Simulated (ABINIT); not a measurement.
The system is ZrRu.

```
Ru Zr
1.0
     3.25300    0.00000    0.00000
     0.00000    3.25300    0.00000
     0.00000    0.00000    3.25300
Ru Zr
1 1
Direct
  0.00000 0.00000 0.00000
  0.50000 0.50000 0.50000
```

| Property | Result |
| --- | --- |
| Program | ABINIT 10.8.3 (patched build) |
| Task | single point |
| Functional | PBE |
| Potentials or basis | JTH PAW PBE v2.0 |
| Cutoff | 463 eV |
| k mesh | 8 × 8 × 8 |
| Occupations | fermi-dirac, width 0.05 eV |
| Spin | no spin polarisation |

On this cell: pressure 2.5 GPa; largest force zero by symmetry; band gap on the k mesh none (metal or under the smearing width).

The same run follows on a disturbed copy (atoms moved at random, drawn with an rms of 0.05 Å):

```
CELL_PARAMETERS angstrom
3.25300 0.00000 0.00000
0.00000 3.25300 0.00000
0.00000 0.00000 3.25300
ATOMIC_POSITIONS crystal
Ru 0.99409 0.00654 0.98656
Zr 0.49729 0.50643 0.50579
```

What does the disturbed cell give?

The energy (extrapolated to zero smearing) moves by +6.6 meV/atom; pressure 2.7 GPa; largest force 0.414 eV/Å; band gap on the k mesh none (metal or under the smearing width).

Forces in eV/Å, atoms in the order of the input:
```
Ru   0.067 -0.001  0.408
Zr  -0.067  0.001 -0.408
```

Stress tensor (GPa, compression positive):
```
2.72 0.02 0.02
0.02 2.72 0.00
0.02 0.00 2.61
```

Of two timed runs behind this (PBE single point; inputs of 2 atoms), the shorter took 25 s of wall time and the longer 2.6 min, on one thread of Intel Xeon Platinum 8259CL (Skylake/Cascade Lake). Launch command: `abinit run.abi > log 2>&1`. The hosts were shared with other jobs, which can slow a run.
